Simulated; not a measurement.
Runs of the program on PbO (Litharge). The structure is tetragonal, space group P4/nmm (No. 129). The conventional cell has a = 3.990 Å, b = 3.990 Å, c = 5.010 Å, α = 90.00°, β = 90.00°, γ = 90.00°. Around Pb (site symmetry 4mm) lie 4 O at 2.33 Å. O (site symmetry -4m2) is surrounded by 4 Pb at 2.33 Å.

| task | level | potentials or basis | spin | k mesh | cutoff (eV) | pressure (GPa) | V0 of scaled cells (Å³/atom) | B0 (GPa) | largest force (eV/Å) |
| --- | --- | --- | --- | --- | --- | --- | --- | --- | --- |
| band structure | PBEsol | all-electron LAPW, scalar-relativistic | off | 5 × 5 × 4 | 294 | -0.9 | - | - | (a) |
| equation of state | LDA | all-electron LAPW, scalar-relativistic | off | 7 × 7 × 6 | - | - | 19.11 | 92 | - |
| equation of state | r2SCAN | all-electron LAPW, scalar-relativistic | off | 7 × 7 × 6 | - | - | (b) | 87 | - |
| band structure | PBEsol | all-electron LAPW, relativistic spinors | SOC, no magnetisation | 5 × 5 × 4 | 294 | -1.1 | - | - | (c) |

Alike in all rows: cell as given; smearing fermi-dirac 0.05 eV; basis error allowed 0.002 eV/atom.

**Question.** Estimate the missing entries.

**Answer.** (a) 0.33; (b) 19.86; (c) 0.29.

Caveats: the cell was scaled at fixed shape and fractional positions, which overstates the stiffness of a crystal with free parameters, most of all of layers and chains (some runs).

Wall time of the runs with 4 atoms in the input: PBEsol band structure, 28 s; PBEsol band structure with spin-orbit coupling, 4 min; LDA equation of state, 6.1 min; r2SCAN equation of state, 7.4 min. They ran on 2 threads of AMD EPYC 7R43 (Zen 3) or Arm Neoverse V2. Each time covers all that its run computed. The hosts were shared, and the program was a development build.
